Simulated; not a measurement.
Is this TiS$_{2}$ result the lowest state?

We look at TiS$_{2}$: an experimental structure (space group P-3m1, primitive cell doubled), with 6 atoms per cell. Source: COD entry 1010275, which need not be the ambient phase.

These are results of DFT, PBE+U, PAW, plane waves, scalar-relativistic in a development build ahead of 0.2.0, not measurements.

```yaml
crystal:
  lattice:
    - [3.39700074, 0.0, 0.0]
    - [-3.39700074, 5.88377787, 0.0]
    - [0.0, 0.0, 5.691]
  atoms:
    - { symbol: Ti, position: [0.0, 0.0, 0.0], spin: 1.0 }
    - { symbol: Ti, position: [0.0, 0.5, 0.0], spin: -1.0 }
    - { symbol: S, position: [0.33333333, 0.33333333, 0.25] }
    - { symbol: S, position: [0.33333333, 0.83333333, 0.25] }
    - { symbol: S, position: [0.66666667, 0.16666667, 0.75] }
    - { symbol: S, position: [0.66666667, 0.66666667, 0.75] }
  symmetry: { detect: false, time_reversal: true }
magnetization:
  spin_polarized: true
hamiltonian:
  xc: pbe
  pseudopotentials: { kind: paw }
  hubbard:
    sites:
      - { site: 0, l: d, u_eff: 6.8, starting_ns: [{ spin: up, occupation_matrix: s0up }, { spin: down, occupation_matrix: s0down }] }
      - { site: 1, l: d, u_eff: 6.8, starting_ns: [{ spin: up, occupation_matrix: s1up }, { spin: down, occupation_matrix: s1down }] }
    occupation_matrices:
      s0up:
        matrix:
          - [0.151933, -0.018914, 0.153358, -0.322708, 0.028832]
          - [-0.018914, 0.003004, 0.003084, 0.049979, -0.011365]
          - [0.153358, 0.003084, 0.912755, 0.009415, -0.236676]
          - [-0.322708, 0.049979, 0.009415, 0.833641, -0.178761]
          - [0.028832, -0.011365, -0.236676, -0.178761, 0.098668]
      s0down:
        matrix:
          - [1.0e-06, 0.0, 0.0, 0.0, 0.0]
          - [0.0, 1.0e-06, 0.0, 0.0, 0.0]
          - [0.0, 0.0, 1.0e-06, 0.0, 0.0]
          - [0.0, 0.0, 0.0, 1.0e-06, 0.0]
          - [0.0, 0.0, 0.0, 0.0, 1.0e-06]
      s1down:
        matrix:
          - [0.048347, 0.028949, 0.079879, -0.160537, -0.114095]
          - [0.028949, 0.017336, 0.047831, -0.096129, -0.068319]
          - [0.079879, 0.047831, 0.131979, -0.265244, -0.188511]
          - [-0.160537, -0.096129, -0.265244, 0.533081, 0.378863]
          - [-0.114095, -0.068319, -0.188511, 0.378863, 0.269261]
      s1up:
        matrix:
          - [1.0e-06, 0.0, 0.0, 0.0, 0.0]
          - [0.0, 1.0e-06, 0.0, 0.0, 0.0]
          - [0.0, 0.0, 1.0e-06, 0.0, 0.0]
          - [0.0, 0.0, 0.0, 1.0e-06, 0.0]
          - [0.0, 0.0, 0.0, 0.0, 1.0e-06]
basis:
  ecutwfc: 420
kpoints:
  mp_grid: { grid: [7, 4, 4] }
scf:
  occupations: { method: fermi_dirac, width: 0.02 }
  lower_state_search: "off"
  max_iter: 200
output:
  forces: true
  stress: true
```

Wall time and machine: 8.7 min on 2 threads of Arm Neoverse V1, with other jobs on the host, peak memory 1.2 GiB.

The end of the output:

```
SCF converged after 82 iterations
Stability not told: the lowest value that the SCF's own minimisation read on its close, 6.6e-2 (residual 5.5e-3), is positive but too near zero to vouch for directions that it does not look along: no lower mode is shown, and none is ruled out
Magnetization: 0.5838 μB (24.2919 up, 23.7081 down)
Absolute magnetization: 1.4475 μB (∫|ρ↑−ρ↓|, with the PAW one-centre terms)
Spin contamination: 0.2837 ħ² per cell (⟨S²⟩ above its minimum at these occupations)
Per-site moments (μB) at R_I (Å): [(0.7457, 0.9994), (0.0780, 0.9994), (-0.0688, 0.9994), (-0.0971, 0.9994), (-0.0971, 0.9994), (-0.0688, 0.9994)]
Free energy (F): -8603.328497 eV
Harris-Foulkes:  -8603.328497 eV  (|F-HF|=2.39e-9)
Internal energy: -8603.326267 eV  (E = F + TS)
E sigma→0 (E₀):  -8603.327382 eV
Entropy (-TS):   -0.002230 eV (-0.372 meV/atom)
Fermi energy:    7.593408 eV
--- Specified on-site occupations, and those of the state reported ---
  electrons in the specified blocks: 3.0000 specified, 4.8794 found
  site 1 (l=d) ↓: largest change of an orbital's occupation 0.8871; electrons 1.0000 specified, 1.1375 found; spectral distance 0.7356
  site 0 (l=d) ↑: largest change of an orbital's occupation 0.7965; electrons 2.0000 specified, 1.7309 found; spectral distance 0.7394
  site 1 (l=d) ↑: largest change of an orbital's occupation 0.4683; electrons 0.0000 specified, 1.2351 found; spectral distance 0.6800
  site 0 (l=d) ↓: largest change of an orbital's occupation 0.2898; electrons 0.0000 specified, 0.7759 found; spectral distance 0.4201
--- Forces (eV/Å), atoms counted from 1 ---
  atom   1  Ti    -0.00000033     0.00000066     0.00000201
  atom   2  Ti     0.00000023     0.00000008     0.00000115
  atom   3  S      0.00676396     0.51216499     0.60867400
  atom   4  S      0.03867218    -0.32750606     0.75848295
  atom   5  S     -0.03867168     0.32750603    -0.75848270
  atom   6  S     -0.00676421    -0.51216554    -0.60867400
--- Stress (GPa, compression-positive) ---
       11.785099      -0.071786       0.176980
       -0.071789      11.488609       0.568217
        0.176980       0.568258       8.012313
  P = ⅓ Tr σ = 10.4287 GPa (104.287 kbar)
```

The mesh is too coarse to rank close states of a metal with certainty: differences of some tens of meV/atom may change, at times in sign. The mesh has less symmetry than the lattice, which lowers the symmetry of the run.

A static U favours moments and orbital order; the result depends on U and need not be the measured state.

Eigenvalues of the Hubbard occupation matrices: Ti1 up 0.08 0.08 0.32 0.35 0.89, down 0.06 0.07 0.07 0.28 0.29; Ti2 up 0.09 0.10 0.11 0.46 0.47, down 0.09 0.10 0.10 0.42 0.42.

Q: Would you trust this as the ground state? If a lower solution is known, describe it.

A: No, on this mesh. A state 43.5 meV/atom (0.261 eV per cell) lower exists in this cell: non-magnetic, a gap of 1.30 eV on the k-mesh. It was reached from: parallel moments, default search for lower states [Ti1 1.00, Ti2 1.00 μB]; no spin polarisation. Its occupation eigenvalues are Ti1 up 0.09 0.10 0.10 0.44 0.44, down 0.09 0.10 0.10 0.44 0.44; Ti2 up 0.09 0.10 0.10 0.44 0.44, down 0.09 0.10 0.10 0.44 0.44. The wrong state matters: the pressure is 9.3 GPa there against 10.4 GPa here, and forces differ by up to 0.61 eV/Å (largest force 0.28 there, 0.83 eV/Å here). This multiple of the primitive cell fits some opposed orders; other multiples fit others. “Lowest” means lowest among the runs made in this cell.
